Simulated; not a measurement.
# SrHfO3: the cell at several levels of theory, part 2 of 2

Plane waves. The steps go on from the part before.

### Step 4. PBEsol: cell and atoms

Start: the result of step 2.

input.yaml reads:

```yaml
crystal:
  lattice:
    - [4.1500814919, 0.0, 0.0]
    - [0.0, 4.1500814919, 0.0]
    - [0.0, 0.0, 4.1500814919]
  atoms:
    - { symbol: Sr, position: [0.5, 0.5, 0.5] }
    - { symbol: Hf, position: [0.0, 0.0, 0.0] }
    - { symbol: O, position: [0.0, 0.5, 0.0] }
    - { symbol: O, position: [0.0, 0.0, 0.5] }
    - { symbol: O, position: [0.5, 0.0, 0.0] }
kpoints:
  mp_grid: { grid: [6, 6, 6] }
hamiltonian:
  xc: pbesol
scf:
  occupations: { method: fermi_dirac, width: 0.02 }
relax:
  f_tol: 0.005
  cell: {}
```

Run with:

```sh
$ dft run input.yaml --threads 4 --pin off --max-ram 6451MiB --backend cpu --events-out ev --progress --plain --runs-dir out
```

What it wrote:

```text
Warning: RAYON_NUM_THREADS=4 ignored (pool sized by the plan → 4); use --threads N
Engine: dft, x86_64-unknown-linux-gnu
Pseudopotentials: kind: paw
Pseudopotential: Sr, paw, valence charge 10, recommended cutoff 420 eV (normal), Sr.paw
Pseudopotential: Hf, paw, valence charge 26, recommended cutoff 420 eV (normal), Hf.paw
Pseudopotential: O, paw, valence charge 6, recommended cutoff 420 eV (normal), O.paw
Functional definition: PBEsol
  exchange = pbesol_x
  correlation = pbesol_c
Crystal: 5 atoms, lattice volume = 71.478 Å³
Basis set: ecut = 420 eV, 1365 PW (Γ), exchange–correlation on 60×60×60 points (8 copies of the dense FFT grid, shifted against one another)
Bands: 33, of which v1, the nominal top of the filled ones, is band 27 counted from 1 (26 counted from 0)
Symmetry: 48 space group operations
Space group: Pm-3m (ITA 221), of the structure as read, at distance tolerance 4.2e-5 Å
k-points: 20 of 216
Non-local potential: Sr, projectors of the file, l = 0: 3, l = 1: 2, l = 2: 2
Non-local potential: Hf, projectors of the file, l = 0: 3, l = 1: 2, l = 2: 2, l = 3: 3
Non-local potential: O, projectors of the file, l = 0: 2, l = 1: 2, l = 2: 1
PAW form: soft (Blöchl's): semilocal exchange-correlation on the pseudo side does not see the compensation charge
PAW frozen core: Sr, regenerated for the run's functional, and the local potential with it (the file was generated under x = pbe(κ = 0.804, μ = 0.2195149727645171), c = pbe(β = 0.06672455060314922))
PAW frozen core: Hf, regenerated for the run's functional, and the local potential with it (the file was generated under x = pbe(κ = 0.804, μ = 0.2195149727645171), c = pbe(β = 0.06672455060314922))
PAW frozen core: O, regenerated for the run's functional, and the local potential with it (the file was generated under x = pbe(κ = 0.804, μ = 0.2195149727645171), c = pbe(β = 0.06672455060314922))
PAW one-centre angular grid: Sr, 110 points (default); XC on 64 Gauss nodes
PAW one-centre angular grid: Hf, 590 points (default); XC on 64 Gauss nodes
PAW one-centre angular grid: O, 110 points (default); XC on 64 Gauss nodes
Initial density: superposition of atomic densities (neutral atoms: chi_scale 0, normalization atom), corrected by the library's trained network
Initial wavefunctions: pseudopotential atomic-orbital guess
Functional: x = pbesol(κ = 0.804, μ = 0.12345679012345678), c = pbesol(β = 0.046)
SCF iter   1: F=—  HF=-20781.982441 eV  |F-HF|=—  |Δ(HF+E_count)|=         —  Δρ=1.60e-2  dr2=1.55e-1  ethr=1.77e-3  ⟨swp⟩=7.8  Hψ=2992  notcnv=0
preconditioner: auto → Resta (q_TF=auto, 2.604 Å⁻¹)  ε∞=4.4  [insulator: Δε(μ)=3.394 eV  Ē_g=16.868 eV  σ=0.020 eV  W_gap=1.00  n_scr=18 (ndim 8)  ℏωp=31.1 eV  f_vac=0.017  D(μ)=0.00/eV (n_scr^D=0)  ε∞_Penn≈4.4]
SCF iter   2: F=—  HF=-20781.944750 eV  |F-HF|=—  |Δ(HF+E_count)|=   3.77e-2  Δρ=3.04e-3  dr2=2.61e-3  ethr=2.87e-4  ⟨swp⟩=2.4  Hψ=1302  notcnv=0  defer=35
SCF iter   3: F=—  HF=-20781.944365 eV  |F-HF|=—  |Δ(HF+E_count)|=   3.85e-4  Δρ=1.15e-3  dr2=6.55e-4  ethr=4.83e-6  ⟨swp⟩=2.0  Hψ=1132  notcnv=0  defer=37
SCF iter   4: F=—  HF=-20781.944409 eV  |F-HF|=—  |Δ(HF+E_count)|=   4.36e-5  Δρ=4.99e-4  dr2=1.09e-4  ethr=1.21e-6  ⟨swp⟩=2.0  Hψ=877  notcnv=0  defer=37
SCF iter   5: F=—  HF=-20781.944368 eV  |F-HF|=—  |Δ(HF+E_count)|=   4.04e-5  Δρ=1.21e-4  dr2=6.19e-6  ethr=2.02e-7  ⟨swp⟩=2.1  Hψ=1055  notcnv=0  defer=37
SCF iter   6: F=—  HF=-20781.944393 eV  |F-HF|=—  |Δ(HF+E_count)|=   2.51e-5  Δρ=3.96e-5  dr2=1.28e-6  ethr=1.15e-8  ⟨swp⟩=2.0  Hψ=1163  notcnv=0  defer=37
SCF iter   7: F=-20781.944394 eV  HF=-20781.944394 eV  |F-HF|=9.01e-9  |Δ(HF+E_count)|=   2.42e-7  Δρ=4.83e-6  dr2=3.07e-8  ethr=1.85e-10  ⟨swp⟩=3.8  Hψ=3014  notcnv=0
SCF 1 converged in 7 iterations: F = -20781.944394 eV  dr2 = 3.07e-8
relax step   1: F+E_penalty+E_count = -20781.94439353 eV  Δ(F+E_penalty+E_count) = +0.000e0 eV  max|allowed force component| = 5.989e-30 eV/Å  Δτ_max = 0.0000 Å  P = -5.139 GPa  Ω = 71.478 Å³  (7 SCF iters, dr2 threshold 1.00e-7 eV, accepted)
Crystal: 5 atoms, lattice volume = 68.380 Å³
Basis set: ecut = 420 eV, 1357 PW (Γ), exchange–correlation on 60×60×60 points (8 copies of the dense FFT grid, shifted against one another)
Initial density: handed on by an earlier stage of this run
Initial wavefunctions: those handed on with the density
iter 1 solved again at ethr=2.34e-5 eV; its pass at ethr=3.10e-3 eV (dr2=1.26e-2 eV) is discarded
SCF iter   1: F=—  HF=-20781.989529 eV  |F-HF|=—  |Δ(HF+E_count)|=         —  Δρ=4.22e-3  dr2=1.26e-2  ethr=2.34e-5  ⟨swp⟩=1.9  Hψ=3292  notcnv=0
preconditioner: auto → Resta (q_TF=auto, 2.623 Å⁻¹)  ε∞=4.4  [insulator: Δε(μ)=3.699 eV  Ē_g=17.101 eV  σ=0.020 eV  W_gap=1.00  n_scr=18 (ndim 8)  ℏωp=31.8 eV  f_vac=0.012  D(μ)=0.00/eV (n_scr^D=0)  ε∞_Penn≈4.4]
SCF iter   2: F=—  HF=-20781.986319 eV  |F-HF|=—  |Δ(HF+E_count)|=   3.21e-3  Δρ=1.97e-3  dr2=3.44e-3  ethr=2.34e-5  ⟨swp⟩=2.9  Hψ=1172  notcnv=0
SCF iter   3: F=—  HF=-20781.985238 eV  |F-HF|=—  |Δ(HF+E_count)|=   1.08e-3  Δρ=8.91e-4  dr2=5.59e-4  ethr=6.38e-6  ⟨swp⟩=2.1  Hψ=1151  notcnv=0
SCF iter   4: F=—  HF=-20781.984965 eV  |F-HF|=—  |Δ(HF+E_count)|=   2.73e-4  Δρ=2.16e-4  dr2=3.36e-5  ethr=1.03e-6  ⟨swp⟩=2.0  Hψ=1200  notcnv=0
SCF iter   5: F=—  HF=-20781.985015 eV  |F-HF|=—  |Δ(HF+E_count)|=   4.97e-5  Δρ=1.29e-4  dr2=7.90e-6  ethr=6.22e-8  ⟨swp⟩=2.0  Hψ=1200  notcnv=0
SCF iter   6: F=-20781.985010 eV  HF=-20781.985010 eV  |F-HF|=1.45e-7  |Δ(HF+E_count)|=   4.51e-6  Δρ=3.31e-5  dr2=4.64e-7  ethr=9.26e-10  ⟨swp⟩=4.0  Hψ=3139  notcnv=0
SCF 2 converged in 6 iterations: F = -20781.985010 eV  dr2 = 4.64e-7
relax step   2: F+E_penalty+E_count = -20781.98501047 eV  Δ(F+E_penalty+E_count) = -4.062e-2 eV  max|allowed force component| = 2.991e-30 eV/Å  Δτ_max = 0.0000 Å  P = +2.376 GPa  Ω = 68.380 Å³  energy of the carried Pulay correction = +1.123e-2 eV  (6 SCF iters, dr2 threshold 5.00e-7 eV, accepted)
Crystal: 5 atoms, lattice volume = 69.330 Å³
iter 1 solved again at ethr=3.82e-6 eV; its pass at ethr=3.10e-3 eV (dr2=2.06e-3 eV) is discarded
SCF iter   1: F=—  HF=-20781.988617 eV  |F-HF|=—  |Δ(HF+E_count)|=         —  Δρ=1.35e-3  dr2=1.32e-3  ethr=3.82e-6  ⟨swp⟩=2.0  Hψ=3276  notcnv=0
preconditioner: auto → Resta (q_TF=auto, 2.617 Å⁻¹)  ε∞=4.4  [insulator: Δε(μ)=3.731 eV  Ē_g=16.985 eV  σ=0.020 eV  W_gap=1.00  n_scr=18 (ndim 8)  ℏωp=31.5 eV  f_vac=0.015  D(μ)=0.00/eV (n_scr^D=0)  ε∞_Penn≈4.4]
SCF iter   2: F=—  HF=-20781.988268 eV  |F-HF|=—  |Δ(HF+E_count)|=   3.49e-4  Δρ=6.17e-4  dr2=3.55e-4  ethr=2.44e-6  ⟨swp⟩=3.0  Hψ=1200  notcnv=0
SCF iter   3: F=—  HF=-20781.988181 eV  |F-HF|=—  |Δ(HF+E_count)|=   8.73e-5  Δρ=2.84e-4  dr2=5.92e-5  ethr=6.57e-7  ⟨swp⟩=2.0  Hψ=984  notcnv=0
SCF iter   4: F=—  HF=-20781.988154 eV  |F-HF|=—  |Δ(HF+E_count)|=   2.67e-5  Δρ=7.02e-5  dr2=3.47e-6  ethr=1.10e-7  ⟨swp⟩=2.0  Hψ=1200  notcnv=0
SCF iter   5: F=—  HF=-20781.988157 eV  |F-HF|=—  |Δ(HF+E_count)|=   2.77e-6  Δρ=3.97e-5  dr2=7.90e-7  ethr=9.26e-10  ⟨swp⟩=5.2  Hψ=2540  notcnv=0
SCF iter   6: F=-20781.988156 eV  HF=-20781.988156 eV  |F-HF|=1.94e-8  |Δ(HF+E_count)|=   5.09e-7  Δρ=9.66e-6  dr2=4.23e-8  ethr=9.26e-10  ⟨swp⟩=4.8  Hψ=2455  notcnv=0
SCF 3 converged in 6 iterations: F = -20781.988156 eV  dr2 = 4.23e-8
relax step   3: F+E_penalty+E_count = -20781.98815614 eV  Δ(F+E_penalty+E_count) = -3.146e-3 eV  max|allowed force component| = 2.643e-30 eV/Å  Δτ_max = 0.0000 Å  P = -0.108 GPa  Ω = 69.330 Å³  energy of the carried Pulay correction = +7.734e-3 eV  (6 SCF iters, dr2 threshold 5.00e-7 eV, accepted)
Crystal: 5 atoms, lattice volume = 69.288 Å³
iter 1 solved again at ethr=6.71e-9 eV; its pass at ethr=3.10e-3 eV (dr2=3.62e-6 eV) is discarded
SCF iter   1: F=—  HF=-20781.988295 eV  |F-HF|=—  |Δ(HF+E_count)|=         —  Δρ=5.43e-5  dr2=2.23e-6  ethr=6.71e-9  ⟨swp⟩=2.1  Hψ=3176  notcnv=0
preconditioner: auto → Resta (q_TF=auto, 2.617 Å⁻¹)  ε∞=4.4  [insulator: Δε(μ)=3.719 eV  Ē_g=17.007 eV  σ=0.020 eV  W_gap=1.00  n_scr=18 (ndim 8)  ℏωp=31.5 eV  f_vac=0.015  D(μ)=0.00/eV (n_scr^D=0)  ε∞_Penn≈4.4]
SCF iter   2: F=—  HF=-20781.988324 eV  |F-HF|=—  |Δ(HF+E_count)|=   2.87e-5  Δρ=2.54e-5  dr2=5.55e-7  ethr=4.13e-9  ⟨swp⟩=2.0  Hψ=1196  notcnv=0
SCF iter   3: F=—  HF=-20781.988323 eV  |F-HF|=—  |Δ(HF+E_count)|=   2.04e-7  Δρ=8.63e-6  dr2=6.10e-8  ethr=1.03e-9  ⟨swp⟩=2.0  Hψ=995  notcnv=0
SCF iter   4: F=-20781.988323 eV  HF=-20781.988323 eV  |F-HF|=1.80e-9  |Δ(HF+E_count)|=   3.13e-8  Δρ=3.44e-6  dr2=5.49e-9  ethr=5.38e-11  ⟨swp⟩=5.0  Hψ=2523  notcnv=0
SCF 4 converged in 4 iterations: F = -20781.988323 eV  dr2 = 5.49e-9
relax step   4: F+E_penalty+E_count = -20781.98832335 eV  Δ(F+E_penalty+E_count) = -1.672e-4 eV  max|allowed force component| = 6.107e-30 eV/Å  Δτ_max = 0.0000 Å  P = -0.002 GPa  Ω = 69.288 Å³  energy of the carried Pulay correction = +7.887e-3 eV  (4 SCF iters, dr2 threshold 2.91e-8 eV, accepted)
Initial wavefunctions: pseudopotential atomic-orbital guess (no wavefunctions were taken with the density)
iter 1 solved again at ethr=2.43e-6 eV; its pass at ethr=3.10e-3 eV (dr2=1.31e-3 eV) is discarded
SCF iter   1: F=—  HF=-20781.981609 eV  |F-HF|=—  |Δ(HF+E_count)|=         —  Δρ=2.36e-4  dr2=5.60e-6  ethr=2.43e-6  ⟨swp⟩=3.0  Hψ=4659  notcnv=0
eigensolver tolerance schedule: the retry pair's looser diagonalisation over-reported the residual by 232.91 of it (diagonalisation noise at 0.22 of the residual, at the tolerance the schedule requests for it); recorded, not acted on — ethr = c·dr2/N_el stays at c = 1.0e-1
preconditioner: auto → Resta (q_TF=auto, 2.617 Å⁻¹)  ε∞=4.4  [insulator: Δε(μ)=3.719 eV  Ē_g=17.006 eV  σ=0.020 eV  W_gap=1.00  n_scr=18 (ndim 8)  ℏωp=31.5 eV  f_vac=0.015  D(μ)=0.00/eV (n_scr^D=0)  ε∞_Penn≈4.4]
SCF iter   2: F=—  HF=-20781.981644 eV  |F-HF|=—  |Δ(HF+E_count)|=   3.47e-5  Δρ=1.15e-4  dr2=2.19e-6  ethr=1.04e-8  ⟨swp⟩=2.0  Hψ=1201  notcnv=0
SCF iter   3: F=—  HF=-20781.981632 eV  |F-HF|=—  |Δ(HF+E_count)|=   1.19e-5  Δρ=5.51e-5  dr2=2.64e-7  ethr=4.05e-9  ⟨swp⟩=2.0  Hψ=930  notcnv=0
SCF iter   4: F=—  HF=-20781.981633 eV  |F-HF|=—  |Δ(HF+E_count)|=   4.18e-7  Δρ=3.21e-6  dr2=4.20e-9  ethr=4.89e-10  ⟨swp⟩=2.0  Hψ=1100  notcnv=0
SCF iter   5: F=—  HF=-20781.981633 eV  |F-HF|=—  |Δ(HF+E_count)|=   3.95e-9  Δρ=1.63e-6  dr2=8.91e-10  ethr=7.78e-12  ⟨swp⟩=2.0  Hψ=1200  notcnv=0
SCF iter   6: F=-20781.981633 eV  HF=-20781.981633 eV  |F-HF|=1.46e-11  |Δ(HF+E_count)|=   1.11e-9  Δρ=3.54e-7  dr2=4.75e-11  ethr=1.00e-12  ⟨swp⟩=3.7  Hψ=3043  notcnv=0
SCF 5 converged in 6 iterations: F = -20781.981633 eV  dr2 = 4.75e-11
relax step   5: F+E_penalty+E_count = -20781.98163268 eV  Δ(F+E_penalty+E_count) = +6.691e-3 eV  max|allowed force component| = 2.261e-30 eV/Å  Δτ_max = 0.0000 Å  P = -0.186 GPa  Ω = 69.288 Å³  stress off target by 1.86e-1 GPa  SCF on the basis re-selected at this cell (its energy is not comparable with the rows above)  (6 SCF iters)
basis re-selected at this cell: Δ(F+E_penalty+E_count) = +6.691e-3 eV, ΔP = -0.184 GPa vs the last step (what re-selecting the basis moved, of the pressure what is left beyond the Pulay correction that the steps carried, after the strain that the cell walked since its last selection, with what the two solves' SCF thresholds leave and, on support functions, any second-order correction that the steps lacked; it is no measure of the basis error at this ecutwfc). This SCF's stress stands 1.86e-1 GPa from its target on what of the cell is left free (relax.cell.stress_tol is 5.00e-2 GPa) and its largest allowed force component is 2.26e-30 eV/Å (relax.f_tol is 5.00e-3 eV/Å): not within both, so this SCF does not close the relaxation
Crystal: 5 atoms, lattice volume = 69.214 Å³
iter 1 solved again at ethr=2.20e-8 eV; its pass at ethr=3.10e-3 eV (dr2=1.19e-5 eV) is discarded
SCF iter   1: F=—  HF=-20781.981917 eV  |F-HF|=—  |Δ(HF+E_count)|=         —  Δρ=1.04e-4  dr2=7.74e-6  ethr=2.20e-8  ⟨swp⟩=2.0  Hψ=3184  notcnv=0
preconditioner: auto → Resta (q_TF=auto, 2.618 Å⁻¹)  ε∞=4.4  [insulator: Δε(μ)=3.720 eV  Ē_g=17.009 eV  σ=0.020 eV  W_gap=1.00  n_scr=18 (ndim 8)  ℏωp=31.6 eV  f_vac=0.015  D(μ)=0.00/eV (n_scr^D=0)  ε∞_Penn≈4.4]
SCF iter   2: F=—  HF=-20781.981940 eV  |F-HF|=—  |Δ(HF+E_count)|=   2.23e-5  Δρ=4.84e-5  dr2=2.15e-6  ethr=1.43e-8  ⟨swp⟩=2.8  Hψ=1148  notcnv=0
SCF iter   3: F=—  HF=-20781.981939 eV  |F-HF|=—  |Δ(HF+E_count)|=   6.87e-7  Δρ=2.29e-5  dr2=3.58e-7  ethr=3.98e-9  ⟨swp⟩=2.0  Hψ=1012  notcnv=0
SCF iter   4: F=-20781.981939 eV  HF=-20781.981939 eV  |F-HF|=9.49e-9  |Δ(HF+E_count)|=   1.33e-7  Δρ=5.15e-6  dr2=1.66e-8  ethr=1.60e-10  ⟨swp⟩=5.0  Hψ=2511  notcnv=0
SCF 6 converged in 4 iterations: F = -20781.981939 eV  dr2 = 1.66e-8
relax step   6: F+E_penalty+E_count = -20781.98193900 eV  Δ(F+E_penalty+E_count) = -3.063e-4 eV  max|allowed force component| = 5.404e-30 eV/Å  Δτ_max = 0.0000 Å  P = -0.001 GPa  Ω = 69.214 Å³  energy of the carried Pulay correction = +2.634e-4 eV  (4 SCF iters, dr2 threshold 8.65e-8 eV, accepted)
iter 1 solved again at ethr=2.52e-6 eV; its pass at ethr=3.10e-3 eV (dr2=1.36e-3 eV) is discarded
SCF iter   1: F=—  HF=-20781.981917 eV  |F-HF|=—  |Δ(HF+E_count)|=         —  Δρ=9.42e-6  dr2=2.25e-8  ethr=2.52e-6  ⟨swp⟩=3.0  Hψ=4652  notcnv=0
eigensolver tolerance schedule: the retry pair's looser diagonalisation over-reported the residual by 60577.29 of it (diagonalisation noise at an unbounded share of the residual, at the tolerance the schedule requests for it); recorded, not acted on — ethr = c·dr2/N_el stays at c = 1.0e-1
preconditioner: auto → Resta (q_TF=auto, 2.618 Å⁻¹)  ε∞=4.4  [insulator: Δε(μ)=3.721 eV  Ē_g=17.008 eV  σ=0.020 eV  W_gap=1.00  n_scr=18 (ndim 8)  ℏωp=31.6 eV  f_vac=0.015  D(μ)=0.00/eV (n_scr^D=0)  ε∞_Penn≈4.4]
SCF iter   2: F=—  HF=-20781.981939 eV  |F-HF|=—  |Δ(HF+E_count)|=   2.22e-5  Δρ=3.77e-6  dr2=8.54e-9  ethr=4.17e-11  ⟨swp⟩=4.0  Hψ=2058  notcnv=0
SCF iter   3: F=—  HF=-20781.981939 eV  |F-HF|=—  |Δ(HF+E_count)|=   2.75e-9  Δρ=2.52e-6  dr2=2.77e-9  ethr=1.58e-11  ⟨swp⟩=2.0  Hψ=1198  notcnv=0
SCF iter   4: F=—  HF=-20781.981939 eV  |F-HF|=—  |Δ(HF+E_count)|=   1.60e-9  Δρ=7.44e-7  dr2=3.18e-10  ethr=5.13e-12  ⟨swp⟩=2.4  Hψ=1072  notcnv=0
SCF iter   5: F=—  HF=-20781.981939 eV  |F-HF|=—  |Δ(HF+E_count)|=  1.38e-10  Δρ=4.77e-7  dr2=7.16e-11  ethr=1.00e-12  ⟨swp⟩=2.0  Hψ=960  notcnv=0
SCF iter   6: F=-20781.981939 eV  HF=-20781.981939 eV  |F-HF|=3.64e-12  |Δ(HF+E_count)|=  2.55e-11  Δρ=2.89e-7  dr2=2.74e-11  ethr=1.00e-12  ⟨swp⟩=5.0  Hψ=2385  notcnv=0
SCF 7 converged in 6 iterations: F = -20781.981939 eV  dr2 = 2.74e-11
relax step   7: F+E_penalty+E_count = -20781.98193900 eV  Δ(F+E_penalty+E_count) = -4.726e-9 eV  max|allowed force component| = 2.117e-30 eV/Å  Δτ_max = 0.0000 Å  P = -0.004 GPa  Ω = 69.214 Å³  stress off target by 3.86e-3 GPa  SCF on the basis re-selected at this cell (its energy is not comparable with the rows above)  (6 SCF iters)
basis re-selected at this cell: Δ(F+E_penalty+E_count) = -4.726e-9 eV, ΔP = -0.003 GPa vs the last step (what re-selecting the basis moved, of the pressure what is left beyond the Pulay correction that the steps carried, after the strain that the cell walked since its last selection, with what the two solves' SCF thresholds leave and, on support functions, any second-order correction that the steps lacked; it is no measure of the basis error at this ecutwfc). This SCF's stress stands 3.86e-3 GPa from its target on what of the cell is left free (relax.cell.stress_tol is 5.00e-2 GPa) and its largest allowed force component is 2.12e-30 eV/Å (relax.f_tol is 5.00e-3 eV/Å): within both
SCF converged after 6 iterations
Free energy (F): -20781.981939 eV
Harris-Foulkes:  -20781.981939 eV  (|F-HF|=3.64e-12)
Internal energy: -20781.981939 eV  (E = F + TS)
E sigma→0 (E₀):  -20781.981939 eV
Fermi energy:    12.785493 eV
--- Per-component energies (eV) ---
  E_band       = -120.912196
  E_kinetic    = 1193.181129
  E_local      = -8241.941304  (includes V_loc(G=0)·N_el)
  E_nonlocal   = -888.433717
  E_hartree    = 3628.699081
  E_xc         = -689.742301
  E_vxc        = -710.354812  (∫ρ·V_xc dr)
  E_paw        = -9909.901963  (= ΣΔE_a)
  E_vpaw       = 1269.230968  (= ΣTr[D̂ρ^β])
  E_aug_tail   = 0.007433  (compensation charges beyond the density's cutoff)
  E_ewald      = -5875.341602
  E_core_change = 1.491303  (= ΣΔE_core)
  E_smearing   = -0.000000  (= −TS)
  E_closure    = -0.000000  (closes the sum)
  Σ components = -20781.981939   (vs F -20781.981939, Δ=0.00e0)
--- Forces (eV/Å), atoms counted from 1 ---
  atom   1  Sr     0.00000000     0.00000000    -0.00000000
  atom   2  Hf     0.00000000     0.00000000    -0.00000000
  atom   3  O      0.00000000     0.00000000     0.00000000
  atom   4  O     -0.00000000     0.00000000    -0.00000000
  atom   5  O     -0.00000000     0.00000000    -0.00000000
  max |Σ_I F_I| component: 6.51e-30 eV/Å
--- Stress (GPa, compression-positive) ---
       -0.003857      -0.000000       0.000000
       -0.000000      -0.003857      -0.000000
        0.000000      -0.000000      -0.003857
  P = ⅓ Tr σ = -0.0039 GPa (-0.039 kbar)
--- Relaxed structure (5 steps of the walk, 5 accepted, 2 SCFs on fresh bases) ---
  F+E_penalty+E_count = -20781.98193900 eV   max|allowed force component| = 2.117e-30 eV/Å   (the final SCF, on the basis selected at the relaxed cell)
  cell:  # Å, volume = 69.2143 Å³
    - [4.105808185607272, 5.516986819859269e-34, 1.2217618084706527e-33]
    - [1.6651269310847975e-34, 4.105808185607272, -3.209883240645393e-35]
    - [1.3501571380964684e-33, -3.209883240645393e-35, 4.105808185607272]
  atoms:
    - { symbol: Sr, position: [0.5, 0.5, 0.5] }
    - { symbol: Hf, position: [1.1505078466021507e-35, -2.707077286113573e-36, 7.734506531757523e-37] }
    - { symbol: O, position: [3.867253265758531e-37, 0.5, 7.734506531764106e-37] }
    - { symbol: O, position: [3.770571934238189e-36, -1.74026396964174e-36, 0.5] }
    - { symbol: O, position: [0.5, -3.673890602579023e-36, 7.73450653176873e-37] }
```

Wall time 2.2 s (4 threads of AMD EPYC 9R45 (Zen 5), shared host); peak memory 0.45 GiB.

The steps:

```
step  energy change (meV/atom)  largest force (eV/Å)  pressure (GPa)  volume (Å³/atom)
   1                       0.0                0.0000           -5.14            14.296
   2                      -8.1                0.0000            2.38            13.676
   3                      -8.8                0.0000           -0.11            13.866
   4                      -8.8                0.0000            0.00            13.858
   5                      -7.4                0.0000           -0.19            13.858
   6                      -7.5                0.0000            0.00            13.843
   7                      -7.5                0.0000            0.00            13.843
```

Step 5 solves the same cell on a plane-wave basis chosen anew, so the energy can jump there without a move.

The table lists every geometry solved, with passes on a fresh basis, whose energies don't compare exactly with the rows above.

|  | before | after | change |
| --- | --- | --- | --- |
| a (Å) | 4.150 | 4.106 | -1.07 % |
| volume (Å³/atom) | 14.296 | 13.843 | -3.17 % |
| shortest distance (Å) | 2.075 | 2.053 | -1.07 % |
| space group | Pm-3m | Pm-3m | same |

### Step 5. All levels compared

The summary covers parts 1 to 2.

| level | a (Å) | volume (Å³/atom) | space group | SCF geometries |
| --- | --- | --- | --- | --- |
| PBE | 4.150 | 14.296 | Pm-3m | 4 |
| r2SCAN | 4.118 | 13.967 | Pm-3m | 5 |
| PBEsol | 4.106 | 13.843 | Pm-3m | 7 |

In words: From the start to the first minimum the volume moved by +0.6 %. The volume runs from PBEsol (least) to PBE (most), a spread of 3.3 %, or 1.1 % in length if all axes shared it alike.
